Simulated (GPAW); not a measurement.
## CaS (Oldhamite) in GPAW: convergence with plane-wave cutoff (eV)

Input of the first run (plane-wave cutoff (eV) 200); the others differ in this setting and in those tied to it:

run.py

```python
from ase.dft.bandgap import bandgap
from ase.io import read, write
from ase.units import GPa
from gpaw import GPAW, PW, setup_paths

setup_paths.insert(0, '.')

atoms = read('CaS.xyz')

calc = GPAW(mode=PW(200),
            xc='PBEsol',
            kpts={'size': (8, 8, 8), 'gamma': True},
            occupations={'name': 'fermi-dirac', 'width': 0.05},
            nbands=16,
            convergence={'density': 1e-05, 'energy': 1e-05},
            maxiter=100,
            txt='gpaw.txt')
atoms.calc = calc
energy = atoms.get_potential_energy()
forces = atoms.get_forces()
stress = atoms.get_stress()
calc.write('gs.gpw')
write('result.traj', atoms)
print(f'Energy: {energy:.6f} eV')
print('Forces (eV/A):')
print(forces.round(4))
print('Stress (GPa):', (stress / GPa).round(3))
print('Fermi level:', round(calc.get_fermi_level(), 4), 'eV')
print(f'Gap: {bandgap(calc)[0]:.4f} eV, direct: {bandgap(calc, direct=True)[0]:.4f} eV')
```

CaS.xyz

```xyz
2
Lattice="0.0000000000 2.8430000000 2.8430000000 2.8430000000 0.0000000000 2.8430000000 2.8430000000 2.8430000000 0.0000000000" Properties=species:S:1:pos:R:3 pbc="T T T"
Ca     0.0000000000      0.0000000000      0.0000000000
S      2.8430000000      2.8430000000      2.8430000000
```

Potentials or basis: PAW data sets generated in the run's folder for this functional, pw.

Command:

```bash
$ gpaw-setup -f PBEsol Ca S
$ OMP_NUM_THREADS=1 python run.py
```

Hardware: 1 thread of Intel(R) Xeon(R) Platinum 8259CL CPU @ 2.50GHz (Skylake/Cascade Lake), with other jobs on the host.

Problem. The values tried are 200, 250, 300, 350, 400, 500, 600, 800, 1000, loosest first. From which on does the energy stay within 1 meV/atom of the tightest run that finished?

Solution. From 800 on.

```tsv
plane-wave cutoff (eV)	energy less the tightest run, at zero smearing (meV/atom)	pressure (GPa)	gap on the mesh (eV)	SCF cycles	CPU time (s)	peak memory (GiB)
200	355.04	-2.28	2.318	9	7.6	0.12
250	239.95	-4.19	2.282	10	8.5	0.13
300	122.86	-3.95	2.250	10	12	0.13
350	51.80	-2.80	2.250	10	13	0.13
400	20.94	-1.94	2.251	10	11	0.14
500	6.50	-1.41	2.251	10	17	0.14
600	3.54	-1.36	2.251	10	19	0.16
800	0.79	-1.33	2.251	10	29	0.18
1000	0.00	-1.31	2.251	10	32	0.21
```

Against the tightest run, the pressure stays within 0.1 GPa from 600 on; the gap on the mesh stays within 0.01 eV from 300 on. The tightest run that finished is the yardstick and may itself not be fully converged.
